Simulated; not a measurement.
**GeI2: computed properties**

Level of theory: DFT PBE, scalar-relativistic, plane waves, PAW.

Cutoff 420 eV; k points 9×9×4 on the computed 3-atom cell (Γ-centred); Gaussian smearing, width 0.02 eV; no spin polarisation.

The structure is relaxed at this level of theory with its symmetry kept. Whether it is the stable form of this composition wasn't checked.

It takes space group P-3m1 (No. 164, trigonal). The conventional cell has a = 4.303 Å, b = 4.303 Å, c = 7.781 Å, α = 90.00°, β = 90.00°, γ = 120.00°. Around Ge (site symmetry -3m) lie 6 I at 3.03 Å. I (site symmetry 3m) is surrounded by 3 Ge at 3.03 Å.

```json
{"Volume per atom": "280.7 bohr³", "Formation energy from the elements' standard states (uncorrected)": "-0.350 eV/atom", "Kohn–Sham band gap": "2.01 eV", "Löwdin character of the top 1 eV of the valence band": "I 5p 88 %, Ge 4s 10 %", "Löwdin character of the lowest 1 eV of the conduction band": "Ge 4p 71 %, I 5p 21 %", "Bader charges (e)": "Ge (1 in the cell) 0.73, I (2 in the cell) -0.37"}
```

Spin-orbit coupling is left out, which matters for the bands of heavy elements. The cell holds layers, and where no dispersion correction was added their binding is poorly described.

Run times: 3 timed runs behind this (inputs of 2 to 4 atoms) took 1.4 to 53 s of wall time each, on one thread of Arm Neoverse V1 (where recorded). Among them: PBE single point, 53 s. Some hosts were shared with other jobs. The program was a development build.
